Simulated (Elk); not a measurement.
## GdP: near-edge spectrum at the P L2,3 edge

```yaml
crystal:
  lattice:
    - [0.00000, 2.86994, 2.86994]
    - [2.86994, 0.00000, 2.86994]
    - [2.86994, 2.86994, 0.00000]
  atoms:
    - { symbol: Gd, position: [0.00000, 0.00000, 0.00000] }
    - { symbol: P, position: [0.50000, 0.50000, 0.50000] }
```

Atoms are numbered in the order listed.

Conventional cell: a = 5.740 Å, b = 5.740 Å, c = 5.740 Å, α = 90.00°, β = 90.00°, γ = 90.00°. Around Gd (atom 1) lie 6 P at 2.87 Å. P (atom 2) is surrounded by 6 Gd at 2.87 Å.

The cell is the one relaxed in the Materials Project (mp-510401), not relaxed further here; entries there can be hypothetical.

Semilocal functionals without a Hubbard term describe localised f shells poorly; where the shell is localised, the real material differs.

Runs of this kind can end on a higher state of the open shell or of the magnetic order, so this needn't be the ground state of the method.

Level of theory: Elk 11.2.3 with local patches, DFT, PBE, all-electron APW+lo, Dirac cores, scalar-relativistic bands with second-variational spin-orbit coupling.

Sampling and basis: a Γ-centred 9×9×9 k mesh, Fermi–Dirac smearing of 0.272 eV, R·Kmax = 8 on the mean sphere radius, lmax = 10, spin-polarised from start moments Gd1 up, magnetisation along z, ending with a spin moment of 6.84 μB in the cell; Elk's stock basis has no local orbital for empty d or f shells, so empty levels can lie too high; no run of a second program bears this one out, and levels, gaps and moments can depend on Elk's basis and start; Elk's second-variational spin–orbit coupling lacks p1/2 local orbitals, so p splittings of heavy atoms come out low, by 10 to 20 %.

The P 2p shell is put among the bands by a local orbital, and Im ε is summed over dipole transitions between independent particles: no core hole and no many-body shifts, Lorentzian width 0.27 eV, then smoothed by a Gaussian of σ = 0.45 eV. The mean is that of the xx, yy and zz components. Energies count from the threshold (the core level to the lowest empty state), 117 eV on the Kohn–Sham scale; measured edges lie higher. Transitions from the deeper spin–orbit partner start 0.9 eV higher, and overlap the range shown. Heights depend on the basis, and the smearing of the occupations adds weight just under the threshold. Peak positions grow less certain, by 1 to 2 eV, past some 12 eV over an onset, and fine ripples come from the finite k mesh.

Intensity scaled to 100 at the maximum of the mean:

```json
{"E − threshold (eV)": "-1.5", "mean": "5"}
{"E − threshold (eV)": "-0.9", "mean": "6"}
{"E − threshold (eV)": "-0.3", "mean": "7"}
{"E − threshold (eV)": "0.3", "mean": "10"}
{"E − threshold (eV)": "0.9", "mean": "15"}
{"E − threshold (eV)": "1.5", "mean": "20"}
{"E − threshold (eV)": "2.0", "mean": "25"}
{"E − threshold (eV)": "2.6", "mean": "32"}
{"E − threshold (eV)": "3.2", "mean": "41"}
{"E − threshold (eV)": "3.8", "mean": "53"}
{"E − threshold (eV)": "4.4", "mean": "66"}
{"E − threshold (eV)": "5.0", "mean": "78"}
{"E − threshold (eV)": "5.6", "mean": "89"}
{"E − threshold (eV)": "6.1", "mean": "99"}
{"E − threshold (eV)": "6.7", "mean": "98"}
{"E − threshold (eV)": "7.3", "mean": "88"}
{"E − threshold (eV)": "7.9", "mean": "73"}
{"E − threshold (eV)": "8.5", "mean": "60"}
{"E − threshold (eV)": "9.1", "mean": "54"}
{"E − threshold (eV)": "9.7", "mean": "56"}
{"E − threshold (eV)": "10.2", "mean": "62"}
{"E − threshold (eV)": "10.8", "mean": "64"}
{"E − threshold (eV)": "11.4", "mean": "62"}
{"E − threshold (eV)": "12.0", "mean": "58"}
{"E − threshold (eV)": "12.6", "mean": "59"}
{"E − threshold (eV)": "13.2", "mean": "70"}
{"E − threshold (eV)": "13.8", "mean": "82"}
{"E − threshold (eV)": "14.3", "mean": "91"}
{"E − threshold (eV)": "14.9", "mean": "89"}
{"E − threshold (eV)": "15.5", "mean": "75"}
{"E − threshold (eV)": "16.1", "mean": "65"}
{"E − threshold (eV)": "16.7", "mean": "64"}
{"E − threshold (eV)": "17.3", "mean": "68"}
{"E − threshold (eV)": "17.8", "mean": "74"}
```

(1) List the distinct peaks of the mean spectrum (prominence of 5 units or more within this range), on the full energy grid.

## Answers

(1) 6.4 eV (100), 10.8 eV (64), 14.6 eV (92).

Time and hardware: the Elk run behind this (2 atoms in its input) took 11 min of wall time on one thread (processor not recorded).
